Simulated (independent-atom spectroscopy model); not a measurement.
# InBrO: calculated X-ray and electron spectroscopy data

Density 5.283 g/cm³ (from a DFT-relaxed cell); formula mass 211 g/mol; mass fractions In 54.5 %, Br 37.9 %, O 7.6 %.

**Electron mean free paths.** Calculated: TPP-2M for λ, Dirac partial waves of free atoms for elastic scattering, and the effective attenuation length L = λ(1 − 0.738 ω), ω being the single-scattering albedo. The TPP-2M gap parameter is set to 0, which shortens the paths if the solid is an insulator. Both formulas are extrapolated above 2 keV.

TPP-2M valence count per formula unit: 16; free-electron plasmon energy 18.2 eV.

| energy (eV) | inelastic λ (nm) | elastic (nm) | transport (nm) | albedo | attenuation length (nm) |
| --- | --- | --- | --- | --- | --- |
| 700 | 1.58 | 1.10 | 4.41 | 0.264 | 1.27 |
| 1400 | 2.68 | 1.60 | 10.1 | 0.210 | 2.26 |
| 2000 | 3.55 | 1.96 | 16.0 | 0.182 | 3.08 |
| 3000 | 4.93 | 2.48 | 28.1 | 0.149 | 4.38 |
| 3110 | 5.08 | 2.54 | 29.6 | 0.147 | 4.53 |
| 3340 | 5.38 | 2.65 | 32.8 | 0.141 | 4.82 |
| 8000 | 11.1 | 4.61 | 121 | 0.085 | 10.4 |
| 10000 | 13.5 | 5.33 | 169 | 0.074 | 12.7 |

**Photoelectron survey.** Simulated survey. Each area is atoms × Dirac-Hartree-Slater cross section × dipole angular factor (unpolarised light) × TPP-2M mean free path, with flat transmission and tabulated elemental binding energies, so there are no chemical shifts. The TPP-2M gap parameter is set to 0, which shortens the paths if the solid is an insulator. Listed are full shells bound by more than 14 eV, with kinetic energy above 150 eV and area above 1 % of the strongest (a doublet is listed only if both partners pass the cuts on binding and kinetic energy, and then whole if its stronger partner passes 1 %); Auger lines and the 2s levels of N, O and F are left out, and shallow levels are bands in real solids.

Conditions: photon energy 1486.7 eV, 45° between source and analyser.

```
binding energy (eV)  assignment  relative intensity
               16.9    In 4d5/2                13.1
               17.7    In 4d3/2                 9.1
               27.0       Br 4s                 1.6
               69.0    Br 3d5/2                16.4
               70.0    Br 3d3/2                11.3
               73.5       In 4p                21.9
              122.9       In 4s                 6.2
              182.0    Br 3p3/2                28.3
              189.0    Br 3p1/2                14.7
              257.0       Br 3s                11.9
              443.9    In 3d5/2               100.0
              451.4    In 3d3/2                68.6
              532.0        O 1s                18.4
              665.3    In 3p3/2                54.6
              703.2    In 3p1/2                26.0
              827.2       In 3s                15.6
```

**X-ray fluorescence.** Simulated primary fluorescence of a thick homogeneous sample (Sherman equation, xraylib cascade cross sections); no secondary enhancement or detector response. Only a fixed set of main lines is modelled (Kα, Kβ; from Sc Lℓ, Lη, Lα, Lβ1-4,6,15, Lγ1-3; from Gd Mα and Mβ, which are rough), and Siegbahn partners within 80 eV are merged at their weighted mean. Lines under 1 keV or 0.3 % are left out.

Conditions: 17.479 keV photons, incidence 45°, take-off 45° from the surface.

| energy (keV) | assignment | relative intensity | depth (μm) |
| --- | --- | --- | --- |
| 3.286 | In Lα1,2 | 0.47 | 2.0 |
| 11.908 | Br Kα1,2 | 100.0 | 13 |
| 13.290 | Br Kβ1,3 | 17.8 | 15 |
| 13.469 | Br Kβ2 | 1.4 | 16 |

The depth is the 1/e sampling depth of each line in this geometry.

**X-ray optical constants.** Computed refractive index n = 1 − δ + iβ (Henke tables, independent atoms, no near-edge structure). The attenuation length counts photoabsorption alone, and no critical angle is given where β exceeds 0.3 δ.

```
hν (eV)          δ          β  attenuation length (μm)  critical angle (°)
    347  3.718e-03  1.828e-03                    0.156                   –
  392.4  2.891e-03  1.330e-03                    0.189                   –
  929.7  8.665e-04  3.709e-04                    0.286                   –
 2293.2  1.680e-04  3.662e-05                     1.17                1.05
 2984.3  9.966e-05  1.438e-05                     2.30               0.809
 6403.8  2.321e-05  2.359e-06                     6.53               0.390
   7760  1.582e-05  1.162e-06                     10.9               0.322
  13000  5.472e-06  1.690e-07                     44.9               0.190
  26700  1.311e-06  2.678e-08                      138              0.0928
```

The total electron density is 1.39 per Å³.
